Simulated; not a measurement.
This script for an equation of state with a fit of HgTe, space group I-4m2 with the program's Python interface holds a mistake.

Script `hgte.py`:
```python
"""Bulk modulus of HgTe from an E(V) curve."""

import dft as az
import numpy as np
from scipy.optimize import curve_fit

VECTORS = np.array([
    [-3.045603, 3.045603, 1.55941],
    [3.045603, -3.045603, 1.55941],
    [3.045603, 3.045603, -1.55941],
])
SITES = [
    ("Hg", (0.25, 0.75, 0.5)),
    ("Te", (0.0, 0.0, 0.0)),
]


def crystal_on(cell):
    crystal = az.Crystal(lattice=az.Lattice.of(cell))
    for symbol, position in SITES:
        crystal = crystal.atom(symbol, position)
    return crystal

def vinet(v, e0, v0, b0, b1):
    eta = (v / v0) ** (1 / 3)
    return e0 + 2 * b0 * v0 / (b1 - 1) ** 2 * (2 - (5 + 3 * b1 * (eta - 1) - 3 * eta) * np.exp(-1.5 * (b1 - 1) * (eta - 1)))

# uniform scaling of the cell
volumes, energies = [], []
for scale in np.linspace(0.88, 1.12, 7):
    cell = VECTORS * scale ** (1 / 3)
    calc = (
        crystal_on(cell).calculation()
        .functional(az.Functional.R2SCAN, dispersion="d3bjatm")
        .basis(500)
        .occupations(az.OccupationsMethod.FIXED)
        .kpoints(8, 8, 8)
    )
    rep = calc.run(threads=1, backend="cpu").report
    volumes.append(abs(np.linalg.det(cell)) / len(SITES))
    energies.append(rep["free_energy_ev"] / len(SITES))
    print(f"V = {volumes[-1]:8.4f} A^3/atom  F = {energies[-1]:.5f} eV/atom")

guess = (min(energies), volumes[int(np.argmin(energies))], 0.5, 4.5)
(e0, v0, b0, b1), _ = curve_fit(vinet, np.array(volumes), np.array(energies), p0=guess, maxfev=20000)
print(f"Vinet fit: V0 = {v0:.4f} A^3/atom, B0 = {160.21766 * b0:.1f} GPa, B1 = {b1:.2f}")
print("largest residual", round(1000 * float(np.abs(vinet(np.array(volumes), e0, v0, b0, b1) - energies).max()), 3), "meV/atom")
```

Running `python hgte.py` prints:
```text
RunWarning: iter 1: σ=0 fill of 18 bands saw a band overlap (occupied 15.2456 eV > unoccupied 11.4962 eV) — on an unconverged iterate often a transient of an unconverged empty band; one that stands [...]
RunWarning: the bands overlap at the fill by count (18 filled at each k-point of a channel): the highest filled level, 15.282823 eV at k-index 4, stands 3.7461 eV over the lowest empty one, 11.536770 [...]
V =  25.4577 A^3/atom  F = -10411.25855 eV/atom
V =  26.6149 A^3/atom  F = -10411.29857 eV/atom
V =  27.7721 A^3/atom  F = -10411.31783 eV/atom
V =  28.9292 A^3/atom  F = -10411.32094 eV/atom
V =  30.0864 A^3/atom  F = -10411.31148 eV/atom
V =  31.2436 A^3/atom  F = -10411.29228 eV/atom
V =  32.4007 A^3/atom  F = -10411.26557 eV/atom
Vinet fit: V0 = 28.5986 A^3/atom, B0 = 46.0 GPa, B1 = 5.22
largest residual 0.01 meV/atom
```
(Warnings from the package without file and line, shortened, repeats left out.)

No error stopped it. What is wrong with the input all the same?

The fault: fixed occupations, though the bands overlap at this level of theory. The correction:

```diff
--- before
+++ after
@@ -35,3 +35,3 @@
         .basis(500)
-        .occupations(az.OccupationsMethod.FIXED)
+        .occupations("fermi_dirac", width=0.05)
         .kpoints(8, 8, 8)
```

The mended script runs so:

```console
$ python hgte.py
V =  25.4577 A^3/atom  F = -10411.49199 eV/atom
V =  26.6149 A^3/atom  F = -10411.51652 eV/atom
V =  27.7721 A^3/atom  F = -10411.52136 eV/atom
V =  28.9292 A^3/atom  F = -10411.51111 eV/atom
V =  30.0864 A^3/atom  F = -10411.48933 eV/atom
V =  31.2436 A^3/atom  F = -10411.45880 eV/atom
V =  32.4007 A^3/atom  F = -10411.42167 eV/atom
Vinet fit: V0 = 27.5209 A^3/atom, B0 = 52.4 GPa, B1 = 5.28
largest residual 0.018 meV/atom
```

Notes:
- Absolute energies stand on the zero of these potentials, so only differences at equal settings mean something.
- Shape and fractional positions are held along the curve, so the bulk modulus is an upper value where they are free to relax.
- Dispersion corrections can be off by several per cent in the lattices of metals, and by several GPa in the pressure at a fixed cell.
- Spin-orbit coupling, which matters for elements this heavy, is left out.
- This cell is a computed structure, which may not be the phase found in nature.
- By the engine's processor time: 53 s on 1 thread of Intel(R) Xeon(R) Processor @ 2.30GHz, with other jobs on the host, peak memory 0.8 GiB.
